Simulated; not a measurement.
# YTe: computed properties

The calculation used DFT r2SCAN, scalar-relativistic, plane waves, PAW.

Settings: cutoff 500 eV, Γ-centred mesh 12×12×12 on the computed 2-atom cell, Gaussian smearing of 0.10 eV; no spin polarisation.

The structure is relaxed at this level of theory with its symmetry kept. Whether it is the stable form of this composition wasn't checked.

```
Y Te
1.0
     0.00000    3.08241    3.08241
     3.08241    0.00000    3.08241
     3.08241    3.08241    0.00000
Y Te
1 1
Direct
  0.00000 0.00000 0.00000
  0.50000 0.50000 0.50000
```

* Space group: Fm-3m (No. 225)
* Volume per atom: 29.29 Å³
* Generalised Kohn–Sham band gap: none (metal)
* Density of states at the Fermi level: 1.15 states/eV per cell
* Löwdin character within 0.5 eV of the Fermi level: Y 4d 84 %, unprojected 6 %
* Bulk modulus: 66 GPa
* Its pressure derivative: 4.3
* Bader charges (e): Y (1 in the cell) 1.63, Te (1 in the cell) -1.63

Spin-orbit coupling is left out, which matters for the bands of heavy elements.

Wall-clock times with 2 atoms in the input, where recorded: r2SCAN single point (8 runs), 10 to 40 s each; r2SCAN cell relaxation, 55 s. They ran on one thread of Arm Neoverse V1. Each time covers all that its run computed. The hosts were shared with other jobs. The program was a development build.
